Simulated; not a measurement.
# GaAs: the effect of functional

GaAs:

```
CELL_PARAMETERS angstrom
3.93962 0.00000 0.00000
-1.96981 3.41181 0.00000
0.00000 0.00000 6.49710
ATOMIC_POSITIONS crystal
As 0.66667 0.33333 0.87402
As 0.33333 0.66667 0.37402
Ga 0.66667 0.33333 0.49998
Ga 0.33333 0.66667 0.99998
```

Measurements of this composition are mostly on another form, of space group No. 216.

The cell isn't the ideal one: volume scaled by 0.96.

Alike in all runs:

* Program: an electronic-structure code
* Task: single point
* Potentials or basis: all-electron LAPW, scalar-relativistic
* Cutoff: 301 eV (chosen from the basis error)
* Basis error allowed: 0.002 eV/atom
* k mesh: 8 × 8 × 4
* Occupations: fermi-dirac, width 0.05 eV
* Spin: no spin polarisation

```csv
functional,gap on the mesh (eV),pressure (GPa),largest force (eV/Å)
LDA,?,?,?
PBEsol,0.71,2.7,0.02
r2SCAN,1.19,3.3,0.03
```

What does the run with functional LDA give?

gap on the mesh 0.54 eV; pressure 0.5 GPa; largest force 0.01 eV/Å.

A k mesh can miss the band edges.

Wall-clock times with 4 atoms in the input: LDA single point, 43 s; PBEsol single point, 45 s; r2SCAN single point, 47 s. They ran on 2 threads of Arm Neoverse V1. The times give a sense of scale, and aren't a controlled comparison. The hosts were shared, so the times are rough. The program was a development build.
